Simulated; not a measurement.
## KCl: the effect of functional

KCl:

```
K Cl
1.0
     3.81343    0.00000    0.00000
     0.00000    3.81343    0.00000
     0.00000    0.00000    3.81343
K Cl
1 1
Direct
  0.00000 0.00000 0.00000
  0.50000 0.50000 0.50000
```

Measurements of this composition are mostly on another form, of space group No. 225.

The cell isn't the ideal one: volume scaled by 0.98.

Alike in all runs:

| Item | Value |
| --- | --- |
| Program | unnamed code |
| Task | single point |
| Potentials or basis | all-electron LAPW, scalar-relativistic |
| Basis error allowed | 0.001 eV/atom |
| k mesh | 7 × 7 × 7 |
| Occupations | fermi-dirac, width 0.05 eV |
| Spin | no spin polarisation |

| functional | cutoff | gap on the mesh (eV) | pressure (GPa) |
| --- | --- | --- | --- |
| LDA | 126 eV (chosen from the basis error) | 4.47 | -2.9 |
| PBEsol | 127 eV (chosen from the basis error) | 4.73 | -1.1 |
| r2SCAN | 127 eV (chosen from the basis error) | ? | ? |

**Question.** What does the run with functional r2SCAN give?

**Answer.** gap on the mesh 5.67 eV; pressure -0.7 GPa.

Caveats: an odd mesh through Γ misses points on the zone boundary, where band edges often lie.

Runs at the PBE level aren't shown here.

Wall times with 2 atoms in the input: PBEsol single point, 3.9 s; LDA single point, 4 s; r2SCAN single point, 5.9 s. They ran on one thread of Arm Neoverse V1. The times give a sense of scale, and aren't a controlled comparison. The hosts were shared with other jobs. The program was a development build.
